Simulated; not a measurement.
# How far is PAW off for NaLuS2?

```xyz
4
Lattice="1.9455 1.1232 6.6167 -1.9455 1.1232 6.6167 0.0000 -2.2464 6.6167" Properties=species:S:1:pos:R:3 pbc="T T T"
Na    0.0000    0.0000    0.0000
Lu    0.0000    0.0000    9.9250
S     0.0000    0.0000    4.7930
S     0.0000    0.0000   15.0570
```

Atoms are numbered in the order listed.

The cell is a measured one (Crystallography Open Database entry 2019541); the temperature and pressure of the measurement aren't taken into account, and nothing was relaxed.

Spin–orbit coupling is left out, though it moves levels of the heavy atoms by tenths of an eV or more.

Methods: DFT, PBE, PAW with the program's default frozen-core files, scalar-relativistic; DFT, PBE, all-electron PAW with datasets made for the crystal, scalar-relativistic; DFT, PBE, all-electron LAPW, scalar-relativistic.

For PAW: a Γ-centred 7×7×7 k mesh, Fermi–Dirac smearing of 0.03 eV, cutoff 420 eV, no spin polarisation. The crystal-made all-electron datasets (AE datasets) take a cutoff of 340 eV at this cell. LAPW targets a basis error of 0.5 meV/atom. The runs share mesh, smearing and spin set-up. Plane-wave (PAW) pressures include the program's estimate of the Pulay term.

Stress and pressure are positive in compression.

Spin–orbit coupling is left out, which moves gradients at and beside heavy atoms by some per cent and at worst by a factor of two.

Levels count from the top of the valence band.

| quantity | PAW | AE datasets | LAPW |
| --- | --- | --- | --- |
| pressure (GPa) | 0.81 | 0.82 | 0.82 |
| stress xx (GPa) | 0.75 | 0.77 | 0.77 |
| stress zz (GPa) | 0.91 | 0.92 | 0.92 |
| force on S3, z (eV/Å) | 0.021 | 0.021 | 0.021 |
| band gap (eV) | 2.284 | 2.284 | 2.284 |
| highest filled level at L (eV) | -0.845 | -0.845 | -0.845 |
| lowest empty level at L (eV) | 2.738 | 2.738 | 2.738 |
| highest filled level at Γ (eV) | 0.000 | 0.000 | 0.000 |
| lowest empty level at Γ (eV) | 3.736 | 3.737 | 3.737 |
| highest filled level at H0 (eV) | -1.192 | -1.192 | -1.192 |
| lowest empty level at H0 (eV) | 3.927 | 3.928 | 3.928 |
| field gradient Vzz at Na1 (10²¹ V/m²) | -0.21 | -0.22 | – |
| field gradient Vzz at Lu2 (10²¹ V/m²) | 2.66 | 2.79 | – |
| field gradient Vzz at S3 (10²¹ V/m²) | -0.13 | -0.13 | – |

PAW's pressure differs from the LAPW value by about 0.01 GPa or less. Datasets made for the crystal and LAPW share parts of one code, so their agreement isn't an independent check.

Time and hardware: 3 timed runs behind this (inputs of 4 atoms) needed 38 to 66 s of wall time each, on one thread (processor not recorded). The program was a development build.
